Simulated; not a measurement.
# Ga2Se3: field gradients as cell or settings change, part 4 of 4

More tests of how the quadrupolar parameters of Ga2Se3 respond to changes of cell, atoms or settings. The cell is a COD entry. Its positions were relaxed in an earlier run. Planned: ions relaxed at fixed cell; a check of algorithm with kind with xc; functional r2SCAN at the relaxed positions; z stretched by -3 %, ions relaxed.

DFT, PBE, plane-wave PAW, default files, scalar-relativistic, frozen cores, as far as a step names no other. The steps go on from the part before.

## (5) Z stretched by -3 %, ions relaxed

input.yaml reads:

```yaml
crystal:
  lattice:
    - [3.33, -5.825, 0.0]
    - [3.33, 5.825, 0.0]
    - [-2.07131, 0.0, 6.1398187]
  atoms:
    - { symbol: Ga, position: [0.2177988769, 0.7226140849, 0.9951766877] }
    - { symbol: Ga, position: [0.7226140849, 0.2177988769, 0.4951766877] }
    - { symbol: Ga, position: [0.5860671439, 0.4147982431, -0.0016750574] }
    - { symbol: Ga, position: [0.4147982431, 0.5860671439, 0.4983249426] }
    - { symbol: Se, position: [0.6241683379, 0.0965786246, 0.1060060059] }
    - { symbol: Se, position: [0.0965786246, 0.6241683379, 0.6060060059] }
    - { symbol: Se, position: [0.2494954767, 0.406168705, 0.1119618261] }
    - { symbol: Se, position: [0.406168705, 0.2494954767, 0.6119618261] }
    - { symbol: Se, position: [0.9510548999, 0.7908556071, 0.1409305377] }
    - { symbol: Se, position: [0.7908556071, 0.9510548999, 0.6409305377] }
kpoints:
  mp_grid: { grid: [8, 8, 7] }
scf:
  occupations: { method: fermi_dirac, width: 0.02 }
hamiltonian:
  xc: pbe
  pseudopotentials: { kind: paw, frozen_core: stored }
output:
  forces: true
  stress: true
  populations: true
  efg: { quadrupole_moments_barn: { Ga: 0.107 } }
relax:
  f_tol: 0.02
  max_steps: 60
```

Run with:

```bash
$ dft run input.yaml --threads 4 --pin off --max-ram 8192MiB --backend cpu --events-out ev --progress --plain --runs-dir out
```

Standard output:

```text
Warning: output.stress: scf.convergence.dr2_threshold = 1e-7 eV (the SCF's general default) is looser than the 1e-9 eV advised for a printed stress (1e-10 eV for each atom of the cell: 10). What an SCF threshold leaves in a stress goes as its square root, and in the free energy as the threshold itself, and one threshold admits the most on a small cell: of the crystals measured, under no hybrid functional and no lock of the moments, on runs that ended without the residual-converged pass, on stresses that held no estimate of that error, the worst erred by over 100 MPa in a component at 1e-7 eV an atom and by under 5 at 1e-10. Every solve of this run answers to scf.convergence.dr2_threshold, and the tensor of one is reported: a single SCF on the reported geometry and on this run's grids (its basis.xc_grid and basis.ecutrho_ratio typed), with scf.convergence.dr2_threshold at 1e-9 eV or tighter, prints it and tightens no other solve. Else set scf.convergence.dr2_threshold to 1e-9 eV or tighter. The threshold is an SCF's pass mark: one that does not reach it within its budget of iterations ends unconverged, or closes short of it on a stop that the run arms, and scf.convergence.dr2_threshold's page says what that costs each kind of run
Warning: RAYON_NUM_THREADS=4 ignored (pool sized by the plan → 4); use --threads N
Engine: dft, x86_64-unknown-linux-gnu
Pseudopotentials: kind: paw
Pseudopotential: Ga, paw, valence charge 13, recommended cutoff 420 eV (normal), Ga.paw
Pseudopotential: Se, paw, valence charge 16, recommended cutoff 420 eV (normal), Se.paw
Functional definition: PBE
  parameter kappa = 0.804
  parameter beta = 0.06672455060314922
  exchange = pbe_x(kappa = kappa, mu = beta*pi^2/3)
  correlation = pbe_c(beta = beta)
Crystal: 10 atoms, lattice volume = 238.191 Å³
Basis set: ecut = 420 eV, 4649 PW (Γ), exchange–correlation on 90×90×90 points (8 copies of the dense FFT grid, shifted against one another)
Bands: 89, of which v1, the nominal top of the filled ones, is band 74 counted from 1 (73 counted from 0)
Symmetry: 2 space group operations
Space group: Cc (ITA 9), of the structure as read, at distance tolerance 6.2e-5 Å
k-points: 129 of 448 (time reversal used)
Non-local potential: Ga, projectors of the file, l = 0: 2, l = 1: 2, l = 2: 3, l = 3: 1
Non-local potential: Se, projectors of the file, l = 0: 2, l = 1: 2, l = 2: 3, l = 3: 1
PAW form: soft (Blöchl's): semilocal exchange-correlation on the pseudo side does not see the compensation charge
PAW one-centre angular grid: Ga, 590 points (default); XC on 64 Gauss nodes
PAW one-centre angular grid: Se, 590 points (default); XC on 64 Gauss nodes
Initial density: superposition of atomic densities (neutral atoms: chi_scale 0, normalization atom), corrected by the library's trained network
Initial wavefunctions: pseudopotential atomic-orbital guess
Functional: x = pbe(κ = 0.804, μ = 0.2195149727645171), c = pbe(β = 0.06672455060314922)
SCF iter   1: F=—  HF=-47952.158915 eV  |F-HF|=—  |Δ(HF+E_count)|=         —  Δρ=9.25e-4  dr2=2.15e-3  ethr=1.77e-3  ⟨swp⟩=6.0  Hψ=43510  notcnv=0  defer=1
preconditioner: auto → Resta (q_TF=auto, 2.520 Å⁻¹)  ε∞=3.5  [insulator: Δε(μ)=1.140 eV  Ē_g=14.336 eV  σ=0.020 eV  W_gap=1.00  n_scr=64 (ndim 8)  ℏωp=22.6 eV  f_vac=0.061  D(μ)=0.00/eV (n_scr^D=0)  ε∞_Penn≈3.5]
SCF iter   2: F=—  HF=-47952.157648 eV  |F-HF|=—  |Δ(HF+E_count)|=   1.27e-3  Δρ=5.49e-4  dr2=5.27e-4  ethr=1.46e-6  ⟨swp⟩=2.0  Hψ=20416  notcnv=0  defer=765
SCF iter   3: F=—  HF=-47952.157973 eV  |F-HF|=—  |Δ(HF+E_count)|=   3.25e-4  Δρ=1.96e-4  dr2=7.69e-5  ethr=3.56e-7  ⟨swp⟩=2.0  Hψ=17199  notcnv=0  defer=765
SCF iter   4: F=—  HF=-47952.157965 eV  |F-HF|=—  |Δ(HF+E_count)|=   8.25e-6  Δρ=7.61e-5  dr2=1.48e-5  ethr=5.19e-8  ⟨swp⟩=2.0  Hψ=17199  notcnv=0  defer=765
iter 5 did not close the SCF: its close was put off for the readings that it lacked (scf_convergence_deferred on its scf_iter line)
SCF iter   5: F=-47952.157976 eV  HF=-47952.157978 eV  |F-HF|=1.78e-6  |Δ(HF+E_count)|=   1.30e-5  Δρ=2.67e-5  dr2=2.65e-6  ethr=1.00e-8  ⟨swp⟩=2.0  Hψ=19263  notcnv=0  defer=765
SCF iter   6: F=-47952.157978 eV  HF=-47952.157978 eV  |F-HF|=4.84e-8  |Δ(HF+E_count)|=   1.42e-7  Δρ=1.18e-5  dr2=3.57e-7  ethr=1.79e-9  ⟨swp⟩=2.7  Hψ=38542  notcnv=0
SCF 1 converged in 6 iterations: F = -47952.157978 eV  dr2 = 3.57e-7
relax step   1: F+E_penalty+E_count = -47952.15797812 eV  Δ(F+E_penalty+E_count) = +0.000e0 eV  max|allowed force component| = 3.430e-1 eV/Å  Δτ_max = 0.0000 Å  (6 SCF iters, dr2 threshold 1.00e-5 eV, accepted)
[... 10 lines left out ...]
relax step   2: F+E_penalty+E_count = -47952.18805439 eV  Δ(F+E_penalty+E_count) = -3.008e-2 eV  max|allowed force component| = 9.047e-2 eV/Å  Δτ_max = 0.0436 Å  (5 SCF iters, dr2 threshold 7.35e-6 eV, accepted)
[... 7 lines left out ...]
relax step   3: F+E_penalty+E_count = -47952.19075360 eV  Δ(F+E_penalty+E_count) = -2.699e-3 eV  max|allowed force component| = 3.305e-2 eV/Å  Δτ_max = 0.0098 Å  (5 SCF iters, dr2 threshold 5.11e-7 eV, accepted)
[... 8 lines left out ...]
relax step   4: F+E_penalty+E_count = -47952.19155934 eV  Δ(F+E_penalty+E_count) = -8.057e-4 eV  max|allowed force component| = 7.441e-3 eV/Å  Δτ_max = 0.0166 Å  (6 SCF iters, accepted)
NSCF: frozen V_eff on 129 k-points
the band table was solved once a step of the walk had ended and its energy, with any forces and stress, was formed, with the checks that follow a solve (51342 applications of the Hamiltonian). They found nothing against the state; the energy, forces and stress were not computed again (output.eigenvalues in the input reference)
SCF converged after 6 iterations
Free energy (F): -47952.191559 eV
Harris-Foulkes:  -47952.191559 eV  (|F-HF|=3.61e-8)
Internal energy: -47952.191559 eV  (E = F + TS)
E sigma→0 (E₀):  -47952.191559 eV
Fermi energy:    8.220630 eV
--- Per-component energies (eV) ---
  E_band       = -2591.411381
  E_kinetic    = 1174.530526
  E_local      = -23182.259572  (includes V_loc(G=0)·N_el)
  E_nonlocal   = -1870.701751
  E_hartree    = 11223.387191
  E_xc         = -901.111923
  E_vxc        = -820.422779  (∫ρ·V_xc dr)
  E_paw        = -19427.907652  (= ΣΔE_a)
  E_vpaw       = -339.330870  (= ΣTr[D̂ρ^β])
  E_aug_tail   = -0.004003  (compensation charges beyond the density's cutoff)
  E_ewald      = -14968.124375
  E_smearing   = -0.000000  (= −TS)
  E_closure    = -0.000000  (closes the sum)
  Σ components = -47952.191559   (vs F -47952.191559, Δ=0.00e0)
--- Forces (eV/Å), atoms counted from 1 ---
  atom   1  Ga     0.00035789     0.00021642    -0.00250443
  atom   2  Ga     0.00035789    -0.00021642    -0.00250443
  atom   3  Ga     0.00255442     0.00547166     0.00499063
  atom   4  Ga     0.00255442    -0.00547166     0.00499063
  atom   5  Se    -0.00141291     0.00296593     0.00321193
  atom   6  Se    -0.00141291    -0.00296593     0.00321193
  atom   7  Se     0.00252917    -0.00125701    -0.00470874
  atom   8  Se     0.00252917     0.00125701    -0.00470874
  atom   9  Se    -0.00402358    -0.00744076    -0.00094980
  atom  10  Se    -0.00402358     0.00744076    -0.00094980
  max |Σ_I F_I| component: 7.92e-5 eV/Å
--- Stress (GPa, compression-positive) ---
        2.676752       0.000000      -0.326736
        0.000000       2.778031      -0.000000
       -0.326736      -0.000000       4.740646
  P = ⅓ Tr σ = 3.3985 GPa (33.985 kbar)
--- PAW observables at the nuclei: V_zz in 10²¹ V/m², potentials from the cell's mean, atoms counted from 1 ---
  atom   1  Ga V_zz =    -4.224225   η = 0.4187   by run symmetry: allowed   C_q = -10.9291 MHz
            electrostatic potential = -4129.815362 V   contact ρ = none
  atom   2  Ga V_zz =    -4.224225   η = 0.4187   by run symmetry: allowed   C_q = -10.9291 MHz
            electrostatic potential = -4129.815362 V   contact ρ = none
  atom   3  Ga V_zz =    -4.895244   η = 0.1594   by run symmetry: allowed   C_q = -12.6652 MHz
            electrostatic potential = -4129.797655 V   contact ρ = none
  atom   4  Ga V_zz =    -4.895244   η = 0.1594   by run symmetry: allowed   C_q = -12.6652 MHz
            electrostatic potential = -4129.797655 V   contact ρ = none
  atom   5  Se V_zz =   -15.196625   η = 0.2098   by run symmetry: allowed
            electrostatic potential = -4709.391877 V   contact ρ = none
  atom   6  Se V_zz =   -15.196625   η = 0.2098   by run symmetry: allowed
            electrostatic potential = -4709.391877 V   contact ρ = none
  atom   7  Se V_zz =   -13.671990   η = 0.2536   by run symmetry: allowed
            electrostatic potential = -4709.365704 V   contact ρ = none
  atom   8  Se V_zz =   -13.671990   η = 0.2536   by run symmetry: allowed
            electrostatic potential = -4709.365704 V   contact ρ = none
  atom   9  Se V_zz =   -32.972394   η = 0.3800   by run symmetry: allowed
            electrostatic potential = -4710.131745 V   contact ρ = none
  atom  10  Se V_zz =   -32.972394   η = 0.3800   by run symmetry: allowed
            electrostatic potential = -4710.131745 V   contact ρ = none
--- Band table (eV; the first three rows and the last of 129) ---
  k-point 0: bands = ["-40.0818", "-40.0818", "-40.0807", "-40.0803", "-40.0558", "-40.0558", "-40.0544", "-40.0541", "-40.0281", "-40.0281", "-40.0190", "-40.0189", "-40.0035", "-40.0032", "-39.9954", "-39.9953", "-39.9876", "-39.9876", "-39.9701", "-39.9700", "-39.3743", "-39.3743", "-39.3700", "-39.3700", "-39.2439", "-39.2438", "-39.2091", "-39.2091", "-39.1811", "-39.1810", "-7.6390", "-7.6050", "-7.5995", "-7.5551", "-7.5165", "-7.4157", "-7.4125", "-7.4052", "-7.4004", "-7.3875", "-7.3763", "-7.3732", "-7.3539", "-7.3453", "-7.3436", "-7.3432", "-7.3341", "-7.3229", "-7.3219", "-7.3149", "-6.6818", "-5.1063", "-5.0586", "-4.9864", "-4.4718", "-4.3917", "0.6668", "0.6910", "0.7907", "2.4483", "3.1206", "3.2752", "3.3860", "3.9461", "4.0215", "4.7870", "4.9806", "5.2830", "5.7698", "6.2957", "6.4631", "6.9687", "7.3302", "7.6803", "8.7522", "9.0031", "10.0623", "10.4914", "11.7718", "12.1028", "12.1270", "12.2289", "12.5221", "12.6222", "12.7601", "13.0093", "13.4917", "14.1077", "14.2252"]
[... 3 lines left out ...]
--- Relaxed structure (4 steps of the walk, 4 accepted, 0 SCFs on fresh bases) ---
  F+E_penalty+E_count = -47952.19155934 eV   max|allowed force component| = 7.441e-3 eV/Å
  atoms:
    - { symbol: Ga, position: [0.21729356094864666, 0.7255843169272298, 0.9979627561139743] }
    - { symbol: Ga, position: [0.7255843169272299, 0.21729356094864669, 0.49796275611397434] }
    - { symbol: Ga, position: [0.5862604751350239, 0.41578037501907483, 0.0011982142956491898] }
    - { symbol: Ga, position: [0.41578037501907483, 0.5862604751350239, 0.5011982142956491] }
    - { symbol: Se, position: [0.624593559623852, 0.09513226970877225, 0.10149743671189675] }
    - { symbol: Se, position: [0.09513226970877225, 0.6245935596238521, 0.6014974367118967] }
    - { symbol: Se, position: [0.2455225854379415, 0.40416844731753104, 0.10747198365532491] }
    - { symbol: Se, position: [0.4041684473175311, 0.24552258543794153, 0.607471983655325] }
    - { symbol: Se, position: [0.9502376811825968, 0.7950267286993318, 0.14426960922315477] }
    - { symbol: Se, position: [0.7950267286993317, 0.9502376811825967, 0.6442696092231547] }
--- Löwdin populations: 10 sites ---
  site symbol       q [e]
     0     Ga     12.8226
     1     Ga     12.8226
     2     Ga     12.8146
     3     Ga     12.8146
     4     Se     16.0134
     5     Se     16.0134
     6     Se     16.0246
     7     Se     16.0246
     8     Se     16.1542
     9     Se     16.1542
  spilling = 0.002305 (of n_electrons = 148.000000)
```

Wall time 96 s (4 threads of Intel Xeon 6975P-C (Granite Rapids), shared host); peak memory 2.5 GiB.

Relaxation path:

| step | energy change (eV) | largest force component (eV/Å) |
| --- | --- | --- |
| 1 | 0.0000 | 0.343 |
| 2 | -0.0301 | 0.090 |
| 3 | -0.0328 | 0.033 |
| 4 | -0.0336 | 0.007 |

Largest displacement: 0.036 Å (atom 9 and its like, Se); mean 0.029 Å.

State: gap on the mesh 1.07 eV, largest force 0.009 eV/Å, pressure 3.4 GPa.

Beside the values of step 2 (V_zz in 10²¹ V/m²):

| site | atoms | V_zz, PBE, rigid cores | V_zz, changed cell | η, PBE, rigid cores | η, changed cell |
| --- | --- | --- | --- | --- | --- |
| Ga1 | 1, 2 | -4.25 | -4.22 | 0.37 | 0.42 |
| Ga3 | 3, 4 | -4.91 | -4.90 | 0.17 | 0.16 |
| Se5 | 5, 6 | -16.84 | -15.20 | 0.07 | 0.21 |
| Se7 | 7, 8 | -15.39 | -13.67 | 0.03 | 0.25 |
| Se9 | 9, 10 | -32.5 | -33.0 | 0.37 | 0.38 |

The sizes of the gradients above 0.15 moved by 1.4 % in the median, 11 % at the site that moves most (small gradients counted from 0.15; Se7, -15.39 to -13.67). With rigid cores the core electrons don't respond to the crystal's field.

## (6) Spectra that follow from step 5

These are for the changed cell of step 5 (z stretched by -3 %, ions relaxed; gap on the mesh 1.07 eV, largest force 0.009 eV/Å, pressure 3.4 GPa).

⁷¹Ga (I = 3/2, Q = 107.0 mb) at 35.2 T, Larmor frequency 458.3 MHz. Second-order quadrupolar shifts of the central transition; chemical shifts are not computed, so all sites share one zero.

| site | count | C_Q (MHz) | η | ν_Q (MHz) | δ_QIS (ppm) |
| --- | --- | --- | --- | --- | --- |
| Ga1 | 2 | -10.9 | 0.42 | 5.46 | -15.0 |
| Ga3 | 2 | -12.7 | 0.16 | 6.33 | -19.3 |

⁷¹Ga central transition, under fast magic-angle spinning:

(kHz, intensity): (-22.5, 1), (-20.8, 4), (-19.1, 4), (-17.3, 6), (-15.6, 12), (-13.9, 43), (-12.1, 61), (-10.4, 64), (-8.6, 83), (-6.9, 75), (-5.2, 100), (-3.4, 92), (-1.7, 38), (0.0, 2)

## (7) Outcome

This closing draws on all 4 parts.

| quantity | value |
| --- | --- |
| state (step 1) | gap on the mesh 1.20 eV, largest force 0.485 eV/Å, pressure 3.0 GPa |
| V_zz by site, step 1 (10²¹ V/m²) | Ga1 -5.33, Ga3 -4.90, Se5 -18.35, Se7 -16.31, Se9 -31.5 |
| largest C_Q in size, step 1 | 13.8 MHz, ⁷¹Ga at Ga1 |
| step 2 (ions relaxed at fixed cell) against step 1 | 6 % in the median, 20 % at the site that moves most (small gradients counted from 0.15; Ga1, -5.33 to -4.25) |
| step 3 (scf.algorithm = direct_min, scf.eigensolver.kind = davidson, hamiltonian.xc = lda) against step 1 | 0.4 % in the median, 0.9 % at the site that moves most (small gradients counted from 0.15; Se9, -31.5 to -31.8) |
| step 4 (functional r2SCAN) against step 2 | 3 % in the median, 3 % at the site that moves most (small gradients counted from 0.15; Se5, -16.84 to -17.41) |
| step 5 (z stretched by -3 %, ions relaxed) against step 2 | 1.4 % in the median, 11 % at the site that moves most (small gradients counted from 0.15; Se7, -15.39 to -13.67) |

In words: Site Se9 (2 Ga at 2.32–2.34 Å, angle 104°) carries the largest gradient. Relaxing moved atoms by up to 0.08 Å and single gradients by up to 20 % at the worst site (6 % in the median) (gradients over 0.15 counted), so small moves matter. Between PBE, rigid cores and r2SCAN, rigid cores the gradients differ by up to 3 %. Against step 2, step 5 (z stretched by -3 %, ions relaxed) moves the gradients by up to 11 % at the worst site (1.4 % in the median). For step 5: at 35.2 T the ⁷¹Ga line of the largest coupling listed spans about 20 kHz under magic-angle spinning and 52 kHz static, from the quadrupolar part alone (no shift anisotropy). 

These are semilocal Kohn-Sham gaps, which aren't the measured quantity. Such gaps usually fall short of the measured ones.
